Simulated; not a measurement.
Here is a calculation.

File input.yaml:

```yaml
crystal:
  lattice:
    - [3.798949, 0.0, 0.0]
    - [0.0, 1.806697, 2.139481]
    - [0.0, -1.806697, 2.139481]
  atoms:
    - { symbol: Ti, position: [0.0, 0.044836, 0.044836] }
    - { symbol: Si, position: [0.5, 0.556664, 0.556664] }
hamiltonian:
  xc: { exchange: r2scan, correlation: r2scan, exx: { coeff: 0.35 } }
  pseudopotentials: { kind: paw }
kpoints:
  mp_grid: { grid: [4, 6, 6] }
scf:
  occupations: { method: fermi_dirac, width: 0.05 }
output:
  forces: true
  stress: true
  eigenvalues: true
  write_density: true
  write_potential: true
  elf: true
  volumetric_format: npy
```

Potentials or basis: built-in PAW.

Run with:

```bash
$ dft run input.yaml --threads 2 --pin off --max-ram 5632MiB --backend cpu --events-out ev --progress --plain --runs-dir out
```

Problem. Estimate the pressure.

Solution. -4.4 GPa.

Problem. Estimate the largest force.

Solution. 0.033 eV/Å.

Forces in eV/Å, atoms in the order of the input:
```
Ti   0.000  0.000  0.033
Si   0.000  0.000 -0.033
```

Caveat: the k mesh is coarse (spacing up to 0.41 Å⁻¹), so the values aren't converged, least of all with exact exchange; the PAW data sets come from PBE, with cores solved anew for the run's functional, which leaves a small shift of forces and pressure; the thresholds are loose for stress.

The run behind this (2 atoms in its input) took 54 s (wall time) on 2 threads of Intel Xeon Platinum 8259CL (Skylake/Cascade Lake), with a peak memory of 1.2 GiB. The host was shared with other jobs. The program was a development build.
